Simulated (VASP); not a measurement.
A run of VASP 6.6.1 is set up as follows.

The input POSCAR:

```
TlCl
1.0
    0.0000000000      3.2195507644      3.2195507644
    3.2195507644      0.0000000000      3.2195507644
    3.2195507644      3.2195507644      0.0000000000
Tl Cl
1 1
Direct
    0.0000000000      0.0000000000      0.0000000000
    0.5000000000      0.5000000000      0.5000000000
```

INCAR.step1

```
PREC = Accurate ; ENCUT = 520
EDIFF = 1E-5 ; ISMEAR = -1
SIGMA = 0.05 ; LREAL = F
LASPH = T ; NELM = 100
ALGO = Normal ; ISIF = 2
LWAVE = T ; LCHARG = F
NBANDS = 17 ; GGA = PE
```

Contents of INCAR.step2:

```
PREC = Accurate ; ENCUT = 520
EDIFF = 1E-6 ; ISMEAR = -1
SIGMA = 0.05 ; LREAL = F
LASPH = T ; NELM = 100
ALGO = Normal ; ISIF = 2
LWAVE = F ; LCHARG = F
GGA = PE ; LHFCALC = T
HFSCREEN = 0.2 ; AEXX = 0.05
PRECFOCK = Fast ; NBANDS = 17
ISTART = 1
```

The input KPOINTS:

```
regular mesh
0
Gamma
  4 4 4
```

Potentials or basis: VASP PAW PBE potentials, release 64 (Tl_d, Cl).

The run is started by

```console
$ cat potpaw_PBE.64/Tl_d/POTCAR potpaw_PBE.64/Cl/POTCAR > POTCAR
$ cp INCAR.step1 INCAR
$ mpirun -np 1 vasp_std > vasp.out
$ cp INCAR.step2 INCAR
$ mpirun -np 1 vasp_std > vasp.out
```

(1) What does it give for the pressure?

(2) Predict the band gap on the k mesh.

Results:

(1) 0.8 GPa.

(2) 2.58 eV, direct.

Caveat: the k mesh is coarse (spacing up to 0.42 Å⁻¹), so the values aren't converged, least of all with exact exchange; the PAW data sets were made with another functional, which shifts forces and pressure a little; spin-orbit coupling is left out, which as a rule narrows the gap of such compounds by several tenths of an eV.

Run time: the HSE(alpha single point behind this (2 atoms in its input) needed 73 s of wall time on one MPI rank of Intel Xeon 6975P-C (Granite Rapids). The host was shared with other jobs.
